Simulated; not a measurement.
Debugging a projected density of states of Al4Ni3Pt, space group P4/mmm (unnamed code through its Python package).

The script, `run_pdos.py`:
```python
"""Which atoms and shells make the states of Al4Ni3Pt."""

import dft as az
import numpy as np

FUNCTIONAL = "pbesol"
CUTOFF_EV = 420
MESH = (8, 8, 2)
SMEARING = "fermi_dirac"
SIGMA = 0.1
SCF_TOL = 1e-09


def main() -> None:
    al4ni3pt = (
        az.Lattice.of([2.9177, 0.0, 0.0], [0.0, 2.9177, 0.0], [0.0, 0.0, 11.90719])
        .atom("Al", [0.0, 0.0, 0.85752])
        .atom("Al", [0.0, 0.0, 0.14248])
        .atom("Al", [0.0, 0.0, 0.38098])
        .atom("Al", [0.0, 0.0, 0.61902])
        .atom("Ni", [0.5, 0.5, 0.26272])
        .atom("Ni", [0.5, 0.5, 0.5])
        .atom("Ni", [0.5, 0.5, 0.73728])
        .atom("Pt", [0.5, 0.5, 0.0])
        .moments(Ni=1.5)
    )

    calc = al4ni3pt.calculation()
    calc = calc.functional(FUNCTIONAL)
    calc = calc.basis(CUTOFF_EV)
    calc = calc.kpoints(*MESH)
    calc = calc.occupations(SMEARING, width=SIGMA)
    calc = calc.spin("collinear")
    calc = calc.scf(tolerance=SCF_TOL)
    calc = calc.relax()
    calc = calc.elastic("clamped_ion")
    calc = calc.density_of_states(projected=True, method="smearing", broadening_width=0.15, energy_step=0.1)
    out = calc.run()
    data = out.report

    dos = out.density_of_states()
    energy = np.asarray(dos.energies_ev) - dos.fermi_ev
    curves = {}
    for site in out.projected_density_of_states().sites:
        for shell in site.shells:
            weight = sum(np.sum(curve.g_bin_mean_per_ev, axis=0) for curve in shell.curves)
            name = f"{site.species} {shell.label}"
            curves[name] = curves.get(name, 0) + weight

    print("E-EF   " + " ".join(f"{name:>8s}" for name in curves))
    for e in np.arange(-10, 4 + 0.1, 1.0):
        print(f"{e:5.1f}  " + " ".join(f"{np.interp(e, energy, g):8.3f}" for g in curves.values()))


if __name__ == "__main__":
    main()
```

```console
$ python run_pdos.py
Traceback (most recent call last):
  File "run_pdos.py", line 56, in <module>
    main()
    ~~~~^^
  File "run_pdos.py", line 36, in main
    calc = calc.elastic("clamped_ion")
  ...
dft.errors.InputError: .elastic: this is already a relax run, and a run has one kind. Branch from the calculation before .relax(…) to get a elastic run with the same settings
$ echo $?
1
```
(Library frames cut from the traceback.)

What is wrong, and how is it mended?

The fault: two kinds of run are asked of one calculation. The correction:

The script, `run_pdos.py`:
```python
"""Which atoms and shells make the states of Al4Ni3Pt."""

import dft as az
import numpy as np

FUNCTIONAL = "pbesol"
CUTOFF_EV = 420
MESH = (8, 8, 2)
SMEARING = "fermi_dirac"
SIGMA = 0.1
SCF_TOL = 1e-09
EXTRA_BANDS = 22


def main() -> None:
    al4ni3pt = (
        az.Lattice.of([2.9177, 0.0, 0.0], [0.0, 2.9177, 0.0], [0.0, 0.0, 11.90719])
        .atom("Al", [0.0, 0.0, 0.85752])
        .atom("Al", [0.0, 0.0, 0.14248])
        .atom("Al", [0.0, 0.0, 0.38098])
        .atom("Al", [0.0, 0.0, 0.61902])
        .atom("Ni", [0.5, 0.5, 0.26272])
        .atom("Ni", [0.5, 0.5, 0.5])
        .atom("Ni", [0.5, 0.5, 0.73728])
        .atom("Pt", [0.5, 0.5, 0.0])
        .moments(Ni=1.5)
    )

    calc = al4ni3pt.calculation()
    calc = calc.functional(FUNCTIONAL)
    calc = calc.basis(CUTOFF_EV)
    calc = calc.kpoints(*MESH)
    calc = calc.occupations(SMEARING, width=SIGMA)
    calc = calc.spin("collinear")
    calc = calc.scf(tolerance=SCF_TOL)
    calc = calc.scf(extra_bands=EXTRA_BANDS)
    calc = calc.density_of_states(projected=True, method="smearing", broadening_width=0.15, energy_step=0.1)
    out = calc.run()
    data = out.report

    dos = out.density_of_states()
    energy = np.asarray(dos.energies_ev) - dos.fermi_ev
    curves = {}
    for site in out.projected_density_of_states().sites:
        for shell in site.shells:
            weight = sum(np.sum(curve.g_bin_mean_per_ev, axis=0) for curve in shell.curves)
            name = f"{site.species} {shell.label}"
            curves[name] = curves.get(name, 0) + weight

    print("E-EF   " + " ".join(f"{name:>8s}" for name in curves))
    for e in np.arange(-10, 4 + 0.1, 1.0):
        print(f"{e:5.1f}  " + " ".join(f"{np.interp(e, energy, g):8.3f}" for g in curves.values()))


if __name__ == "__main__":
    main()
```

After the fix:

```console
$ python run_pdos.py
RunWarning: the starting moments were not kept: the SCF closed with an absolute magnetisation of 3.0e-8 μB, where they sum to 4.5 μB in size (3 sites). That is at most 0.1 of that sum. Measured as dr2_m measures the in/out step, that magnetisation stands [...]
E-EF      Al 3S    Al 3P    Ni 3S    Ni 4S    Ni 3P    Ni 3D    Pt 5S    Pt 6S    Pt 5P    Pt 5D
-10.0     0.282    0.268    0.004    0.162    0.001    0.002    0.008    0.124    0.002    0.005
 -9.0     0.315    0.424    0.005    0.158    0.003    0.011    0.005    0.086    0.004    0.027
 -8.0     0.393    0.500    0.005    0.138    0.005    0.032    0.002    0.047    0.005    0.119
 -7.0     0.749    0.832    0.004    0.115    0.008    0.110    0.005    0.116    0.008    0.843
 -6.0     0.530    1.013    0.004    0.147    0.010    0.306    0.002    0.087    0.005    0.792
 -5.0     0.437    1.613    0.006    0.253    0.009    0.762    0.001    0.090    0.012    3.003
 -4.0     0.248    1.509    0.002    0.151    0.011    2.077    0.001    0.031    0.002    1.685
 -3.0     0.138    1.967    0.001    0.140    0.012    6.716    0.001    0.036    0.012    2.679
 -2.0     0.058    0.920    0.001    0.117    0.006   17.468    0.000    0.072    0.004    0.840
 -1.0     0.019    0.143    0.000    0.017    0.001    1.781    0.000    0.010    0.000    0.187
  0.0     0.116    0.868    0.001    0.140    0.005    1.302    0.001    0.045    0.002    0.402
  1.0     0.283    1.414    0.001    0.042    0.006    0.745    0.001    0.014    0.003    0.184
  2.0     0.449    0.384    0.001    0.389    0.001    0.463    0.003    0.209    0.001    0.088
  3.0     0.912    0.692    0.001    0.426    0.002    0.430    0.002    0.118    0.001    0.101
  4.0     0.559    1.049    0.001    0.092    0.002    0.186    0.001    0.026    0.001    0.063
```
(Warnings from the package without file and line, shortened.)

Reading the output:
- The SCF didn't keep the moments it started from (some shrank, vanished or turned); what is printed is the state reached.
- The mesh is modest for a metal, so energies can be off by several to tens of meV an atom and pressures by half a GPa or more; differences at equal mesh fare better.
- Spin-orbit coupling, which matters for elements this heavy, is left out.
- This cell is a computed structure, which may not be the phase found in nature.
- Curves are summed over the cell's atoms. Only shells that the potentials hold have channels, so projections don't add up to the total, least of all where a shell is missing (p of most metals); heights and places of peaks move with the mesh.
- The density of states is complete only as far up as bands were computed.
- Hardware and time: 85 s on 1 thread of Arm Neoverse N1 (shared host), peak memory 0.65 GiB.
